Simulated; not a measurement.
A plane-wave DFT run (scalar-relativistic PAW potentials unless the input names others): input and command.

```yaml
crystal:
  lattice:
    - [4.7898514148, 0.0, 0.0]
    - [0.0, 4.7898514148, 0.0]
    - [0.0, 0.0, 3.4105401774]
  atoms:
    - { symbol: Pb, position: [0.0, 0.0, 0.0] }
    - { symbol: Pb, position: [0.5, 0.5, 0.5] }
    - { symbol: O, position: [0.3071471735, 0.3071471735, 0.0] }
    - { symbol: O, position: [0.1928528265, 0.8071471735, 0.5] }
    - { symbol: O, position: [0.6928528265, 0.6928528265, 0.0] }
    - { symbol: O, position: [0.8071471735, 0.1928528265, 0.5] }
basis:
  ecutwfc: 420
kpoints:
  mp_grid: { grid: [8, 8, 10] }
hamiltonian:
  xc: pbe
scf:
  max_iter: 80
output:
  forces: true
  eigenvalues: true
  stress: true
```

```bash
dft run input.yaml --threads 1 --pin off --max-ram 2560MiB --backend cpu --events-out ev --progress --plain --runs-dir out
```

Q: Will this input run?

A: The program refuses it, because of no occupation method (scf.occupations: {"method": "gaussian", "width": 0.1} → not typed). With the sound run's settings it is accepted.

Abridged log:
```
Error: YAML parse error: `scf.occupations.method` is required: fixed only where the cell keeps a band gap throughout the run, explicit beside scf.occupations.values (under evaluate: without them), else a smearing such as fermi_dirac (scf.occupations.width is optional; its entry in the input reference gives the default)
```